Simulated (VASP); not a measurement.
# What a denser k mesh costs: response to an epitaxial strain

VASP 6.6.1. In each row only this setting changes. Both runs of a row used the same kind of processor and as many cores (4) on a shared host; rows can differ in both.

| Material | Functional | Atoms | k mesh, loosest | Irreducible k points | Time (s) | k mesh, tightest | Irreducible k points | Time (s) | Ratio |
|---|---|---|---|---|---|---|---|---|---|
| BeTe (F-43m) | RPBE | 8 | 2 × 2 × 2 | 6 | 67 | 6 × 6 × 6 | 40 | 136 | 2.0 |
| SiC (F-43m) | PBE | 8 | 2 × 2 × 2 | 6 | 79 | 7 × 7 × 7 | 40 | 144 | 1.8 |
| BeSe (F-43m) | RPBE | 8 | 2 × 2 × 2 | 6 | 100 | 6 × 6 × 6 | 40 | 182 | 1.8 |
| BP (F-43m) | PBEsol | 8 | 2 × 2 × 2 | 6 | 80 | 7 × 7 × 7 | 40 | 186 | 2.3 |
| KMgF₃ (Pm-3m) | RPBE | 5 | 2 × 2 × 2 | 6 | 127 | 8 × 8 × 8 | 75 | 347 | 2.7 |
| CdS (P6_3mc) | RPBE | 4 | 3 × 3 × 2 | 6 | 192 | 8 × 8 × 5 | 30 | 428 | 2.2 |
| SnO₂ (P4_2/mnm) | PBE | 6 | 2 × 2 × 3 | 6 | 159 | 7 × 7 × 9 | 50 | 595 | 3.7 |
| AgI (F-43m) | PBE | 8 | 2 × 2 × 2 | 6 | 390 | 5 × 5 × 5 | 18 | 826 | 2.1 |
| TiO₂ (P4_2/mnm) | PBE | 6 | 2 × 2 × 3 | 6 | 302 | 7 × 7 × 10 | 60 | 1149 | 3.8 |

The tightest run takes 1.8 to 3.8 times as long as the loosest, 2.2 times in the median. These times include fixed costs, such as the start and steps that the setting doesn't touch.
